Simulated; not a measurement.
# TiB: one crystal by all-electron and frozen-core methods

Aim: solve TiB at one geometry with LAPW, all electrons, PAW on the default files and datasets made for this crystal, and see where they agree.

Program: an electronic-structure code. Level of theory: DFT PBE, scalar-relativistic. These are calculated values, not measurements.

### Step 1. The system as given

It takes space group F-43m (No. 216, cubic). The conventional cell has a = 4.202 Å, b = 4.202 Å, c = 4.202 Å, α = 90.00°, β = 90.00°, γ = 90.00°. Ti (site symmetry -43m) has 4 B at 1.82 Å as nearest neighbours. B (site symmetry -43m) has 4 Ti at 1.82 Å as nearest neighbours.

Structure file:

```cif
data_structure
_symmetry_space_group_name_H-M 'F-43m'
_symmetry_Int_Tables_number 216
_cell_length_a 4.2020
_cell_length_b 4.2020
_cell_length_c 4.2020
_cell_angle_alpha 90.000
_cell_angle_beta 90.000
_cell_angle_gamma 90.000
_cell_volume 74.19
loop_
_atom_site_label
_atom_site_type_symbol
_atom_site_symmetry_multiplicity
_atom_site_Wyckoff_symbol
_atom_site_fract_x
_atom_site_fract_y
_atom_site_fract_z
_atom_site_occupancy
Ti1 Ti 4 c 0.25000 0.25000 0.25000 1
B1 B 4 a 0.00000 0.00000 0.00000 1
```

The file gives the conventional cell by its symmetry; the runs use the cell typed in the input.

The cell comes from a crystallographic database entry that wasn't checked; take it as a given geometry, which may be far from equilibrium.

Atoms are numbered in the order of the input: Ti1, B2.

### Step 2. LAPW, all electrons

Contents of input.yaml:

```yaml
crystal:
  lattice:
    - [0.0, 2.101, 2.101]
    - [2.101, 0.0, 2.101]
    - [2.101, 2.101, 0.0]
  atoms:
    - { symbol: Ti, position: [0.75, 0.75, 0.75] }
    - { symbol: B, position: [0.0, 0.0, 0.0] }
kpoints:
  mp_grid: { grid: [17, 17, 17] }
  band_path:
    path:
      - [0.0, 0.0, 0.0]
      - [-0.5, -0.5, 0.0]
      - [-0.375, -0.375, 0.25]
      - [-0.375, 0.0, 0.375]
      - [0.0, 0.0, 0.0]
      - [0.0, 0.0, 0.5]
      - [-0.5, -0.25, 0.25]
      - [-0.5, -0.5, 0.0]
    npoints: 8
scf:
  occupations: { method: fermi_dirac, width: 0.03 }
hamiltonian:
  xc: pbe
  pseudopotentials: { kind: all_electron, lapw: { basis_error: 0.001 } }
output:
  forces: true
  stress: true
  eigenvalues: true
  populations: true
  dos: { projected: true, de: 0.2, e_range: [-14, 8] }
```

The log of the run:

```text
Ti: projections on atomic orbitals take those of the free atom 1s2 2s2 2p6 3s2 3p6 3d2 4s2, of charge +0.00 (hamiltonian.pseudopotentials.projection_atoms)
B: projections on atomic orbitals take those of the free atom 1s2 2s2 2p1, of charge +0.00 (hamiltonian.pseudopotentials.projection_atoms)
LAPW: plane waves up to 10.311 Å⁻¹, error target 1.0e-3 eV per atom; small_component_spin mean_spin; B in spheres of 0.763 Å, 5 of its electrons in bands, Dirac shells []; Ti in spheres of 1.057 Å, 20 of its electrons in bands, Dirac shells []
Engine: dft
Pseudopotentials: kind: all_electron
Pseudopotential: Ti, LAPW, valence charge 20, Koelling and Harmon's equation, gaussian nucleus
Pseudopotential: B, LAPW, valence charge 5, Koelling and Harmon's equation, gaussian nucleus
Functional definition: PBE
  parameter kappa = 0.804
  parameter beta = 0.06672455060314922
  exchange = pbe_x(kappa = kappa, mu = beta*pi^2/3)
  correlation = pbe_c(beta = beta)
Crystal: 2 atoms, lattice volume = 18.548 Å³
Basis set: ecut = 405.0630806294587 eV, 331 PW (Γ), exchange–correlation at level 2
Bands: 17, of which v1, the nominal top of the filled ones, is band 13 counted from 1 (12 counted from 0)
Symmetry: 24 space group operations
Space group: F-43m (ITA 216), of the structure as read, at distance tolerance 2.6e-5 Å
k-points: 165 of 4913 (time reversal used)
Non-local potential: Ti, projectors of the file, none
Non-local potential: B, projectors of the file, none
Initial density: superposition of atomic densities (chi_scale 0.1, normalization cell, long waves kept (reshape's long-wave potential 0.00 eV rms))
Initial wavefunctions: plane waves of lowest kinetic energy (no species holds an atomic orbital)
Functional: x = pbe(κ = 0.804, μ = 0.2195149727645171), c = pbe(β = 0.06672455060314922)
iter 1 solved again at ethr=1.59e-2 eV; its pass at ethr=1.00e-1 eV (dr2=3.97e0 eV) is discarded
SCF iter   1: F=—  HF=-23906.413838 eV  |F-HF|=—  |Δ(HF+E_count)|=         —  Δρ=1.36e-1  dr2=3.98e0  ethr=1.59e-2  ⟨swp⟩=2.0  Hψ=18788  notcnv=0
preconditioner: auto → none  [metal: Δε(μ)=0.013 eV  Ē_g=21.139 eV  σ=0.030 eV  W_gap=0.11  n_scr=8 (ndim 8)  ℏωp=31.1 eV  f_vac=0.000  D(μ)=1.24/eV (n_scr^D=14)  sad-step TF]
SCF iter   2: F=—  HF=-23905.258254 eV  |F-HF|=—  |Δ(HF+E_count)|=    1.16e0  Δρ=5.23e-2  dr2=6.06e-1  ethr=1.59e-2  ⟨swp⟩=2.1  Hψ=7938  notcnv=0
iter 3 solved again at ethr=1.44e-4 eV; its pass at ethr=2.43e-3 eV (dr2=3.61e-2 eV) is discarded
SCF iter   3: F=—  HF=-23905.020729 eV  |F-HF|=—  |Δ(HF+E_count)|=   2.38e-1  Δρ=1.40e-2  dr2=3.60e-2  ethr=1.44e-4  ⟨swp⟩=2.0  Hψ=14979  notcnv=0
SCF iter   4: F=—  HF=-23905.017852 eV  |F-HF|=—  |Δ(HF+E_count)|=         —  Δρ=4.06e-3  dr2=1.47e-3  ethr=1.44e-4  ⟨swp⟩=2.4  Hψ=8656  notcnv=0
the basis was enlarged: its passes take 272.5 KiB over the memory plan, 1 of 1 planned eigensolver slots
SCF iter   5: F=—  HF=-23905.017188 eV  |F-HF|=—  |Δ(HF+E_count)|=   6.63e-4  Δρ=6.17e-4  dr2=2.06e-5  ethr=5.87e-6  ⟨swp⟩=2.9  Hψ=8652  notcnv=0
SCF iter   6: F=—  HF=-23905.017201 eV  |F-HF|=—  |Δ(HF+E_count)|=   1.29e-5  Δρ=1.08e-4  dr2=2.24e-6  ethr=8.25e-8  ⟨swp⟩=3.0  Hψ=8452  notcnv=0
SCF iter   7: F=-23905.017201 eV  HF=-23905.017201 eV  |F-HF|=1.89e-8  |Δ(HF+E_count)|=   6.35e-7  Δρ=1.23e-5  dr2=2.58e-8  ethr=8.95e-9  ⟨swp⟩=2.7  Hψ=8029  notcnv=0
SCF 1 converged in 7 iterations: F = -23905.017201 eV  dr2 = 2.58e-8
NSCF: frozen V_eff on 57 k-points
SCF converged after 7 iterations
Free energy (F): -23905.017201 eV
Harris-Foulkes:  -23905.017201 eV  (|F-HF|=1.89e-8)
Internal energy: -23905.015503 eV  (E = F + TS)
E sigma→0 (E₀):  -23905.016352 eV
Entropy (-TS):   -0.001698 eV (-0.849 meV/atom)
Fermi energy:    15.841334 eV
--- Per-component energies (eV) ---
  E_band       = -3933.008782
  E_kinetic    = 24167.091656
  E_xc         = -1267.289147
  E_electrostatic = -46804.818013  (all electrons and nuclei)
  E_smearing   = -0.001698  (= −TS)
  E_closure    = 0.000000  (closes the sum)
  E_atoms      = -23896.108112  (free atoms, spherical and without spin; not in F)
  Σ components = -23905.017201   (vs F -23905.017201, Δ=0.00e0)
  Basis errors (estimates in eV, not in F): energy 5.3e-4 per atom: plane waves 4.9e-4 (3.0e-4 summed), levels above the bands 7.7e-114, relativity 1.9e-8, radial functions 4.4e-5, core shells 7.2e-13; eigenvalues (radial functions only) 2.0e-6; not estimated: angular momenta, meshes, grids; target (lapw.basis_error) 1.0e-3; muffin-tin radii B 0.763 Å, Ti 1.057 Å
--- Forces (eV/Å), atoms counted from 1 ---
  atom   1  Ti     0.00000000    -0.00000000     0.00000000
  atom   2  B     -0.00000000     0.00000000     0.00000000
  max |Σ_I F_I| component: 5.92e-16 eV/Å
--- Stress (GPa, compression-positive) ---
      119.816799      -0.000000       0.000000
       -0.000000     119.816799      -0.000000
        0.000000      -0.000000     119.816799
  P = ⅓ Tr σ = 119.8168 GPa (1198.168 kbar)
--- Band table (eV; the first three rows and the last of 165) ---
  k-point 0: bands = ["-512.3934", "-419.6805", "-419.6805", "-419.6805", "-155.2095", "-38.9563", "-15.0972", "-15.0972", "-15.0972", "6.8896", "13.8804", "13.8804", "13.8804", "19.1255", "19.1255", "28.0873", "28.5902"]
  k-point 1: bands = ["-512.3934", "-419.6805", "-419.6805", "-419.6805", "-155.2095", "-38.9523", "-15.1250", "-15.1012", "-15.1012", "6.9869", "13.8390", "13.9246", "13.9246", "19.0826", "19.0826", "28.1161", "28.4958"]
  k-point 2: bands = ["-512.3934", "-419.6805", "-419.6805", "-419.6805", "-155.2095", "-38.9410", "-15.2042", "-15.1126", "-15.1126", "7.2708", "13.7256", "14.0465", "14.0465", "18.9812", "18.9812", "27.6653", "28.6509"]
  k-point 164: bands = ["-512.3934", "-419.6805", "-419.6805", "-419.6805", "-155.2094", "-38.7995", "-15.6436", "-15.5795", "-15.4089", "11.6545", "12.4191", "15.4102", "16.2990", "17.9365", "19.7221", "21.7646", "23.2909"]
--- Löwdin populations: 2 sites ---
  site symbol       q [e]
     0     Ti     21.5018
     1      B      5.4723
  spilling = 0.000958 (of n_electrons = 27.000000)
```

It took 31 s on 1 thread, shared host.

This run gives: pressure 119.82 GPa; no gap.

At the corners of the path (eV, zero at the Fermi level):

| point | band 9 | band 10 | band 11 | band 12 | band 13 | band 14 | band 15 |
| --- | --- | --- | --- | --- | --- | --- | --- |
| Γ | -30.94 | -8.95 | -1.96 | -1.96 | -1.96 | 3.28 | 3.28 |
| X | -31.25 | -4.71 | -4.33 | 1.04 | 1.87 | 1.87 | 4.76 |
| U | -31.18 | -4.33 | -3.75 | 0.01 | 0.74 | 1.90 | 3.76 |
| K | -31.18 | -4.33 | -3.75 | 0.01 | 0.74 | 1.90 | 3.76 |
| Γ | -30.94 | -8.95 | -1.96 | -1.96 | -1.96 | 3.28 | 3.28 |
| L | -31.06 | -5.62 | -2.50 | -1.26 | -1.26 | 4.19 | 4.19 |
| W | -31.26 | -4.16 | -3.43 | -0.16 | 0.12 | 2.24 | 3.80 |
| X | -31.25 | -4.71 | -4.33 | 1.04 | 1.87 | 1.87 | 4.76 |

States per cell, counted by energy window (eV from the Fermi level, on a grid of 0.20 eV):

| from | to | total | Ti 3d | B 2p | B 2s |
| --- | --- | --- | --- | --- | --- |
| -10 | -9 | 0.00 | 0.00 | 0.00 | 0.00 |
| -9 | -8 | 0.06 | 0.00 | 0.00 | 0.02 |
| -8 | -7 | 0.16 | 0.01 | 0.02 | 0.05 |
| -7 | -6 | 0.30 | 0.03 | 0.04 | 0.10 |
| -6 | -5 | 0.64 | 0.17 | 0.08 | 0.26 |
| -5 | -4 | 0.89 | 0.36 | 0.08 | 0.37 |
| -4 | -3 | 0.75 | 0.40 | 0.25 | 0.06 |
| -3 | -2 | 1.19 | 0.55 | 0.51 | 0.07 |
| -2 | -1 | 1.57 | 0.95 | 0.55 | 0.02 |
| -1 | 0 | 1.37 | 0.80 | 0.50 | 0.01 |
| 0 | 1 | 0.82 | 0.44 | 0.31 | 0.03 |
| 1 | 2 | 0.61 | 0.30 | 0.24 | 0.02 |
| 2 | 3 | 1.20 | 0.87 | 0.25 | 0.02 |
| 3 | 4 | 0.89 | 0.80 | 0.06 | 0.00 |
| 4 | 5 | 1.56 | 1.41 | 0.11 | 0.01 |

### Step 3. PAW on the default files

Changes to input.yaml since step 2:

```diff
@@ -25,3 +25,3 @@
   xc: pbe
-  pseudopotentials: { kind: all_electron, lapw: { basis_error: 0.001 } }
+  pseudopotentials: { kind: paw }
 output:
@@ -30,3 +30,5 @@
   eigenvalues: true
+  efg: { contact_densities: true }
   populations: true
+  bader: true
   dos: { projected: true, de: 0.2, e_range: [-14, 8] }
```

The log of the run (excerpt; [...] marks lines left out):

```text
[...]
Pseudopotentials: kind: paw
Pseudopotential: Ti, paw, valence charge 12, recommended cutoff 420 eV (normal)
Pseudopotential: B, paw, valence charge 3, recommended cutoff 420 eV (normal)
Functional definition: PBE
[...]
Crystal: 2 atoms, lattice volume = 18.548 Å³
Basis set: ecut = 420 eV, 339 PW (Γ), exchange–correlation on 40×40×40 points (8 copies of the dense FFT grid, shifted against one another)
Bands: 12, of which v1, the nominal top of the filled ones, is band 8 counted from 1 (7 counted from 0)
Symmetry: 24 space group operations
Space group: F-43m (ITA 216), of the structure as read, at distance tolerance 2.6e-5 Å
k-points: 165 of 4913 (time reversal used)
[...]
SCF iter   1: F=—  HF=-2651.083615 eV  |F-HF|=—  |Δ(HF+E_count)|=         —  Δρ=9.26e-3  dr2=1.62e-2  ethr=1.77e-3  ⟨swp⟩=4.8  Hψ=9766  notcnv=0
[...]
  P = ⅓ Tr σ = 119.8254 GPa (1198.254 kbar)
--- PAW observables at the nuclei: V_zz in 10²¹ V/m², potentials from the cell's mean, atoms counted from 1 ---
  atom   1  Ti V_zz =    -0.000000   η = 0.0000   by run symmetry: forbidden
            electrostatic potential = -2535.980437 V   contact ρ = 56793.152217 e/Å³
  atom   2  B  V_zz =    +0.000000   η = 0.0000   by run symmetry: forbidden
            electrostatic potential = -335.219917 V   contact ρ = 491.673744 e/Å³
--- Band table (eV; the first three rows and the last of 165) ---
  k-point 0: bands = ["-39.4766", "-15.6155", "-15.6155", "-15.6155", "6.3726", "13.3599", "13.3599", "13.3599", "18.6040", "18.6040", "27.5591", "28.0665"]
[...]
--- Löwdin populations: 2 sites ---
  site symbol       q [e]
     0     Ti     11.4428
     1      B      3.5300
  spilling = 0.001810 (of n_electrons = 15.000000)
--- Bader charges: 2 sites ---
  site symbol  charge [e]  shift [e]
     0     Ti      0.8867     0.0023
     1      B     -0.8867     0.0023
  estimated error of the sums over rays = 1.1e-3 e
```

Wall time 17 s (1 thread, shared host).

This run gives: pressure 119.83 GPa; no gap.

| atom | Bader charge (e) | basin volume (Å³) |
| --- | --- | --- |
| Ti1 | +0.89 | 8.91 |
| B2 | -0.89 | 9.63 |

### Step 4. Datasets made for this crystal

Changes to input.yaml since step 3:

```diff
@@ -25,3 +25,3 @@
   xc: pbe
-  pseudopotentials: { kind: paw }
+  pseudopotentials: { kind: all_electron, datasets: crystal }
 output:
@@ -31,4 +31 @@
   efg: { contact_densities: true }
-  populations: true
-  bader: true
-  dos: { projected: true, de: 0.2, e_range: [-14, 8] }
```

The log of the run (excerpt; [...] marks lines left out):

```text
[...]
Pseudopotentials: kind: all_electron
Pseudopotential: Ti, paw, valence charge 12, recommended cutoff 440 eV (normal), Koelling and Harmon's equation, gaussian nucleus
Pseudopotential: B, paw, valence charge 5, recommended cutoff 440 eV (normal), Koelling and Harmon's equation, gaussian nucleus
Functional definition: PBE
[...]
Crystal: 2 atoms, lattice volume = 18.548 Å³
Basis set: ecut = 440 eV, 387 PW (Γ), exchange–correlation on 48×48×48 points (8 copies of the dense FFT grid, shifted against one another)
Bands: 12, of which v1, the nominal top of the filled ones, is band 8 counted from 1 (7 counted from 0)
Symmetry: 24 space group operations
Space group: F-43m (ITA 216), of the structure as read, at distance tolerance 2.6e-5 Å
k-points: 165 of 4913 (time reversal used)
[...]
  atom   1  Ti     0.00000000    -0.00000000     0.00000000
  atom   2  B     -0.00000000     0.00000000     0.00000000
[...]
--- Stress (GPa, compression-positive) ---
      119.821430       0.000000      -0.000000
        0.000000     119.821430       0.000000
       -0.000000       0.000000     119.821430
  P = ⅓ Tr σ = 119.8214 GPa (1198.214 kbar)
  It holds what live shells' own plane waves past their cutoff add
--- PAW observables at the nuclei: V_zz in 10²¹ V/m², potentials from the cell's mean, atoms counted from 1 ---
  atom   1  Ti V_zz =    -0.000000   η = 0.0000   by run symmetry: forbidden
            electrostatic potential = -2535.859795 V   contact ρ = 56840.422606 e/Å³
  atom   2  B  V_zz =    -0.000000   η = 0.0000   by run symmetry: forbidden
            electrostatic potential = -334.926299 V   contact ρ = 491.714799 e/Å³
--- Band table (eV; the first three rows and the last of 165) ---
  k-point 0: bands = ["-38.9560", "-15.0970", "-15.0970", "-15.0970", "6.8896", "13.8805", "13.8805", "13.8805", "19.1255", "19.1255"]
[...]
```

Wall time 20 s (1 thread, shared host).

In short: pressure 119.82 GPa; no gap.

| atom | contact density (e/Å³) |
| --- | --- |
| Ti1 | 56840.42 |
| B2 | 491.7148 |

### Step 5. The methods compared

| method | pressure (GPa) | SCF cycles, all passes |
| --- | --- | --- |
| LAPW | 119.82 | 7 |
| PAW | 119.83 | 6 |
| crystal datasets | 119.82 | 8 |

### Step 6. Results

| quantity | value |
| --- | --- |
| pressure | LAPW 119.82, PAW 119.83, crystal datasets 119.82 GPa |
| gap (LAPW) | none |
| Bader charges (PAW) | Ti1 +0.89, B2 -0.89 e |

At this geometry the cell is under compression of 119.8 GPa, so it would expand if let go. With 25 electrons in the bands of a cell, and no spin, a band must be partly filled: it is a metal at this level. Ti 3d carries the largest share, 56 %, of the projected states within 0.3 eV of the Fermi level. The projection holds only the free atom's occupied shells (Ti 4s, Ti 3p, Ti 3d, B 2s, B 2p in this range). In pressure, PAW differs from LAPW by less than 0.01 GPa. The price, with the outputs that each input asks for: 31 s for LAPW against 17 s for PAW, about 1.8 to one.
